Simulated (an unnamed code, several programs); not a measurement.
A 9-atom cell of Rb2TiCl6 started from a crystallographic database, relaxed with PBE in the unnamed code (plane waves, PAW): it is cubic, Fm-3m (No. 225); conventional cell a = 10.254 Å, 29.95 Å³ an atom. Rb is surrounded by 12 Cl at 3.63 Å; Ti is surrounded by 6 Cl at 2.36 Å; Cl is surrounded by 1 Ti at 2.36 Å and 4 Rb at 3.63 Å. The cell was then scaled with its shape and fractional coordinates held, which makes it stiffer than a relaxed compression. Spin-unpolarised throughout; all numbers are computed.

| V (Å³/atom) | E (meV/atom) |
| --- | --- |
| 28.150 | 12.34 |
| 29.947 | 0.00 |
| 30.846 | 2.55 |
| 31.744 | 9.75 |

**Question.** Pass a cubic E = c₀ + c₁u + c₂u² + c₃u³, with u = V − 30.172 Å³, through these points.

**Answer.** c₀ = 0.15, c₁ = +1.431, c₂ = 3.286, c₃ = -0.1992 (meV and Å³).

**Question.** Where is the minimum, and what bulk modulus follows?

**Answer.** dE/du = 0 at u = -0.214, so V₀ = 29.96 Å³. B = V₀ d²E/dV² = 29.96 × (2c₂ + 6c₃u) = 29.96 × 6.827 = 205 meV/Å³, and 1 meV/Å³ is 0.16022 GPa: 33 GPa. A third-order Birch-Murnaghan fit to all five points gives 29.95 Å³ and 32 GPa.

**Question.** Predict the energy and the pressure at the withheld volume, 29.049 Å³.

**Answer.** With u = -1.123: E ≈ 2.97 meV and P = −dE/dV ≈ +1.07 GPa. The run gives 2.93 meV and, from its stress, +1.07 GPa.

Cost: 5 of the runs behind this (PBE single point; inputs of 9 atoms) needed 3.1 to 3.6 s of wall time each (median 3.3 s), on 2 threads of Arm Neoverse V1. Launch command: `dft run input.yaml --threads 2 --pin off --max-ram 3686MiB --backend cpu --events-out ev --progress --plain --runs-dir out`. The hosts were shared, so the times are rough. The unnamed code was a development build.
